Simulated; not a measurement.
CdF2:

```
Cd F
1.0
     0.00000    2.69400    2.69400
     2.69400    0.00000    2.69400
     2.69400    2.69400    0.00000
Cd F
1 2
Direct
  0.00000 0.00000 0.00000
  0.75000 0.75000 0.75000
  0.25000 0.25000 0.25000
```

Program: an electronic-structure code. Alike in all runs: task band structure; potentials or basis all-electron LAPW, scalar-relativistic; no spin polarisation; cell as given; k mesh 9 × 9 × 9; smearing fermi-dirac 0.05 eV; basis error allowed 0.002 eV/atom.

Question: Order these runs on this cell by their band gap on the k mesh, lowest first.
A. level PBE; cutoff (eV) 293
B. level r2SCAN; cutoff (eV) 293
C. level LDA; cutoff (eV) 292

Answer: C (2.82 eV), A (3.12 eV), B (3.83 eV).

Time and hardware: 3 timed runs behind this (inputs of 3 atoms) needed 8.1 to 9.7 s of wall time each, on 2 threads of Arm Neoverse V2. The hosts were shared, and the program was a development build.
